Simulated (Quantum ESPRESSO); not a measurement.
Runs of Quantum ESPRESSO 7.5 on NbIn2Se2. The cell holds a slab with vacuum, 5 atoms: a = 3.460 Å, b = 3.460 Å, c = 24.308 Å, α = 90.00°, β = 90.00°, γ = 120.00°. 

```tsv
level	form of the LDA correlation	gap on the mesh (eV)	largest force (eV/Å)	work function (eV)
PBEsol	-	none	0.34	3.60
LDA	PZ81	none	(b)	3.83
AM05	-	none	0.31	3.48
RPBE	-	none	0.26	3.33
rev-vdW-DF2	-	none	0.28	3.68
WC	-	none	0.33	(c)
revPBE	-	none	0.25	(a)
```

Alike in all rows: task work function; potentials or basis SG15 PBE 1.2; no spin polarisation; cell as given; k mesh 9 × 9 × 1; cutoff (eV) 952; smearing fermi-dirac 0.05 eV.

Estimate the missing entries.

(a) 3.35; (b) 0.42; (c) 3.59.

Caveats: the potentials were made for another functional, which shifts forces and pressure.

A k mesh can miss the band edges, and the runs leave out spin-orbit coupling on In, Nb, Se.

A gap of «none» marks a metal or a gap under the smearing width.

Runs at the PBE level aren't shown here.

Cost: 7 timed runs behind this needed 1.7 to 5.4 min of wall time each (median 1.9 min), on 2 MPI ranks of Arm Neoverse V2. The hosts were shared with other jobs.
